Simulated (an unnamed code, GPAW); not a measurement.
# Sr₂HN with GLLB-SC from a Python script

These are simulated results from GPAW 26.7.0, not measurements. The cell began as a database structure and was relaxed with r2SCAN in plane waves (unnamed code). It may be hypothetical. All runs are without spin polarisation.

Space group R-3m (No. 166), trigonal; a = 3.806 Å, c = 18.934 Å in the conventional setting, 19.79 Å³ an atom. Sr has 3 N at 2.58 Å and 3 H at 2.84 Å; H has 6 Sr at 2.84 Å; N has 6 Sr at 2.58 Å.

GLLB-SC is a model potential. Its fundamental gap is the Kohn-Sham gap plus a derivative discontinuity, which the script evaluates at the band edges among the listed k points. Its total energy isn't variational and serves nothing here.

run.py reads:

```python
import json
from ase import Atoms
from gpaw import GPAW, PW, FermiDirac

atoms = Atoms(['Sr', 'Sr', 'H', 'N'],
              cell=[[1.902836, 1.098603, 6.311333], [-1.902836, 1.098603, 6.311333], [-0.0, -2.197205, 6.311333]],
              scaled_positions=[[0.761519, 0.761519, 0.761519], [0.238481, 0.238481, 0.238481], [-0.0, -0.0, -0.0], [0.5, 0.5, 0.5]],
              pbc=True)
calc = GPAW(mode=PW(400), xc='GLLBSC', kpts={'size': (6, 6, 6), 'gamma': True},
            occupations=FermiDirac(0.02), maxiter=100, legacy_gpaw=True, txt='gpaw.txt')
atoms.calc = calc
res = {'energy': atoms.get_potential_energy(force_consistent=True)}
res['electrons'] = calc.get_number_of_electrons()
res['k'] = calc.get_ibz_k_points().tolist()
res['levels'] = [calc.get_eigenvalues(kpt=i).tolist() for i in range(len(res['k']))]
points = [[0.0, 0.0, 0.0], [0.5, 0.5, 0.5], [0.813134, 0.186866, 0.5], [0.5, -0.186866, 0.186866], [0.5, 0.0, 0.0], [0.343433, -0.343433, 0.0], [0.656567, 0.0, 0.343433], [0.5, 0.0, 0.5], [0.28125, -0.5, -0.28125], [0.0, 0.0, 0.5]]
bands = calc.fixed_density(kpts=points, symmetry='off', nbands=round(res['electrons']) // 2 + 6, convergence={'bands': -2}, txt='bands.txt')
res['points'] = [bands.get_eigenvalues(kpt=i).tolist() for i in range(len(points))]
homo, lumo = bands.get_homo_lumo()
potential = calc.hamiltonian.xc.response.calculate_discontinuity_potential(homo, lumo)
res['discontinuity'] = bands.hamiltonian.xc.response.calculate_discontinuity(potential)
json.dump(res, open('results.json', 'w'))
print('free energy (eV):', round(res['energy'], 5))
```

Command: `python run.py`.

The log gpaw.txt, trimmed of paths, versions and times, then the last line on the terminal. An iter line gives the energy in eV and the logarithms of the changes of orbitals (plane waves alone) and density (c: converged):

```
___ ___ ___ _ _ _
 |   |   |_  | | | |

 | | | | | . | | | |

 |__ |  _|___|_____|  26.7.0
 |___|_|

Input parameters:
  kpts: {gamma: True,
         size: (6, 6, 6)}
  maxiter: 100
  mode: {ecut: 400.0,
         name: pw}
  occupations: {fixmagmom: False,
                name: fermi-dirac,
                width: 0.02}
  xc: GLLBSC

System changes: positions, numbers, cell, pbc, initial_charges, initial_magmoms

Initialize ...

species:
  Sr:
    name:    Strontium
    Z:       38.0
    valence: 10
    core:    28
    charge:  0.0  # [|e|]
    compensation charges:
      type: gauss
      rc: 0.40  # [Å]
      lmax: 2
    cutoffs:
      filter: 2.39  # [Å]
      core: 1.82  # [Å]
    projectors
    | kind |    occ | energy [eV] | rcut [Å] |

    |------|--------|-------------|----------|

    |   4s |  2.000 |     -40.757 |    1.291 |

    |   5s |  2.000 |      -5.012 |    1.291 |

    |   4p |  6.000 |     -22.709 |    1.291 |

    |    p |        |       4.502 |    1.291 |

    |    d |        |       0.000 |    1.254 |

    Using partial waves for Sr as LCAO basis

  H:
    name:    Hydrogen
    Z:       1.0
    valence: 1
    core:    0
    charge:  0.0  # [|e|]
    compensation charges:
      type: gauss
      rc: 0.15  # [Å]
      lmax: 2
    cutoffs:
      filter: 0.85  # [Å]
      core: 0.53  # [Å]
    projectors
    | kind |    occ | energy [eV] | rcut [Å] |

    |------|--------|-------------|----------|

    |   1s |  1.000 |     -10.450 |    0.476 |

    |    s |        |      16.761 |    0.476 |

    |    p |        |       0.000 |    0.476 |

    Using partial waves for H as LCAO basis

  N:
    name:    Nitrogen
    Z:       7.0
    valence: 5
    core:    2
    charge:  0.0  # [|e|]
    compensation charges:
      type: gauss
      rc: 0.18  # [Å]
      lmax: 2
    cutoffs:
      filter: 1.11  # [Å]
      core: 0.96  # [Å]
    projectors
    | kind |    occ | energy [eV] | rcut [Å] |

    |------|--------|-------------|----------|

    |   2s |  2.000 |     -22.351 |    0.603 |

    |   2p |  3.000 |     -10.227 |    0.529 |

    |    s |        |       4.860 |    0.603 |

    |    p |        |      16.985 |    0.529 |

    |    d |        |       0.000 |    0.577 |

    Using partial waves for N as LCAO basis

Reference energy: -174375.670385  # eV

Spin-paired calculation

Convergence criteria:
 Maximum [total energy] change in last 3 cyles: 0.0005 eV / valence electron
 Maximum integral of absolute [dens]ity change: 0.0001 electrons / valence electron
 Maximum integral of absolute [eigenst]ate change: 4e-08 eV^2 / valence electron
 Maximum number of scf [iter]ations: 100
 (Square brackets indicate name in SCF output, whereas a 'c' in
 the SCF output indicates the quantity has converged.)

Symmetries present (total): 4

  ( 1  0  0)  ( 0  1  0)  ( 0 -1  0)  (-1  0  0)
  ( 0  1  0)  ( 1  0  0)  (-1  0  0)  ( 0 -1  0)
  ( 0  0  1)  ( 0  0  1)  ( 0  0 -1)  ( 0  0 -1)

216 k-points: 6 x 6 x 6 Monkhorst-Pack grid + [1/12,1/12,1/12]
68 k-points in the irreducible part of the Brillouin zone
       k-points in crystal coordinates                weights
   0:     0.00000000    0.00000000    0.00000000          1/216
   1:     0.00000000    0.00000000    0.16666667          2/216
   2:     0.00000000    0.00000000    0.33333333          2/216
   3:     0.00000000    0.00000000    0.50000000          1/216
   4:     0.16666667   -0.16666667    0.00000000          2/216
   5:     0.16666667   -0.16666667    0.16666667          4/216
   6:     0.16666667   -0.16666667    0.33333333          4/216
   7:     0.16666667   -0.16666667    0.50000000          2/216
   8:     0.16666667    0.00000000   -0.33333333          4/216
   9:     0.16666667    0.00000000   -0.16666667          4/216
          ...
  67:     0.50000000    0.50000000    0.50000000          1/216

Wave functions: Plane wave expansion
  Cutoff energy: 400.000 eV
  Number of coefficients (min, max): 1424, 1458
  Pulay-stress correction: 0.000000 eV/Ang^3 (de/decut=0.000000)
  Using FFTW library
  ScaLapack parameters: grid=1x1, blocksize=None
  Wavefunction extrapolation:
    Improved wavefunction reuse through dual PAW basis

Occupation numbers: Fermi-Dirac:
  width: 0.0200  # eV

Eigensolver
   Davidson(niter=2)

Densities:
  Coarse grid: 32*32*32 grid
  Fine grid: 64*64*64 grid
  Total Charge: 0.000000

Density mixing:
  Method: separate
  Backend: msr1
  Linear mixing parameter: 0.05
  old densities: 10
  Width of damping distribution: 1.1
  Damping of long wavelength oscillations: 20

Hamiltonian:
  XC and Coulomb potentials evaluated on a 64*64*64 grid
  Using the GLLBSC Exchange-Correlation functional
  External potential:
    NoExternalPotential

XC parameters: GLLBSC functional being used consists of
  -----------------------------------------------------------------------
  | Weight | Module     | Description                                   |

  -----------------------------------------------------------------------
  |  1.000 | SCREENING  | GGA_X_PBE_SOL with 2 nearest neighbor stencil |

  |  1.000 | RESPONSE   | eps=0.0500 eV                                 |

  |  1.000 | XC         | GGA_C_PBE_SOL with 2 nearest neighbor stencil |

  -----------------------------------------------------------------------

Total number of cores used: 1

Number of atoms: 4
Number of atomic orbitals: 15
Number of bands in calculation: 15
Number of valence electrons: 26
Bands to converge: occupied

... initialized

Initializing position-dependent things.

Density initialized from atomic densities
Creating initial wave functions:
  15 bands from LCAO basis set
Positions:
   0 Sr    -0.000000    0.000001   14.418600    ( 0.0000,  0.0000,  0.0000)
   1 Sr     0.000000    0.000000    4.515399    ( 0.0000,  0.0000,  0.0000)
   2 H      0.000000    0.000000    0.000000    ( 0.0000,  0.0000,  0.0000)
   3 N      0.000000    0.000001    9.467000    ( 0.0000,  0.0000,  0.0000)

Unit cell:
           periodic     x           y           z      points  spacing
  1. axis:    yes    1.902836    1.098603    6.311333    32     0.1015
  2. axis:    yes   -1.902836    1.098603    6.311333    32     0.1015
  3. axis:    yes   -0.000000   -2.197205    6.311333    32     0.1015

  Lengths:   6.682861   6.682861   6.682861
  Angles:   33.085860  33.085860  33.085865

Effective grid spacing dv^(1/3) = 0.1342

iter:   1   -25.383625
iter:   2   -24.893000   -0.87  -0.83
iter:   3   -20.258045   +0.20  -0.85
iter:   4   -18.271290   -0.25  -0.81
iter:   5   -17.612978   -1.03  -1.25
iter:   6   -15.644558   -0.83  -1.31
iter:   7   -16.507166   -1.12  -1.25
iter:   8   -16.362620   -1.93  -1.90
iter:   9   -16.285223   -3.08  -2.14
iter:  10   -16.280538   -3.05  -2.46
iter:  11   -16.268000   -3.77  -2.83
iter:  12   -16.280508c  -3.97  -2.93
iter:  13   -16.278879c  -4.38  -3.42
iter:  14   -16.276909c  -4.64  -3.59
iter:  15   -16.277046c  -4.85  -3.80
iter:  16   -16.277257c  -5.04  -3.95
iter:  17   -16.277121c  -5.33  -4.03c
iter:  18   -16.276980c  -5.53  -4.21c
iter:  19   -16.276741c  -5.80  -4.22c
iter:  20   -16.276498c  -6.24  -4.51c
iter:  21   -16.276703c  -6.67  -4.53c
iter:  22   -16.277140c  -6.68  -4.79c
iter:  23   -16.277001c  -7.33  -4.71c
iter:  24   -16.276965c  -7.82c -5.11c

Converged after 24 iterations.

Energy contributions relative to reference atoms: (reference = -174375.670385)

Kinetic:        +11.215604
Potential:       -1.108236
External:        +0.000000
XC:             -25.480071
Entropy (-ST):   -0.000000
Local:           -0.904262
SIC:             +0.000000
--------------------------
Free energy:    -16.276965
Extrapolated:   -16.276965

GLLBSC response reference energy: 3.43088 eV (from HOMO)

Showing only first 2 kpts
 Kpt  Band  Eigenvalues  Occupancy
  0    11      3.23286    2.00000
  0    12      3.23289    2.00000
  0    13      8.51906    0.00000
  0    14      8.67187    0.00000

  1    11      3.24522    2.00000
  1    12      3.30976    2.00000
  1    13      7.81448    0.00000
  1    14      8.21851    0.00000

Fermi level: 5.21893

Gap: 2.858 eV
Transition (v -> c):
  (s=0, k=48, n=12, [0.50, 0.00, 0.00]) -> (s=0, k=3, n=13, [0.00, 0.00, 0.50])
Direct/indirect transitions are different
Direct gap: 2.858 eV
Transition at: (s=0, k=3, n=12, [0.00, 0.00, 0.50])

free energy (eV): -16.27697
```

The gap in the log is over the mesh alone; results.json adds the listed points. GLLB-SC gives a gap of 4.18 eV (2.856 eV Kohn-Sham over the listed points plus 1.323 eV discontinuity). On the same cell, plane-wave PBE (unnamed code, 8×8×8 k points and the special points) gives a gap of 1.84 eV and r2SCAN a gap of 2.11 eV; on shared hosts these took about 13 and 31 core-seconds on the 4-atom cell. Semilocal gaps usually lie below measured ones.
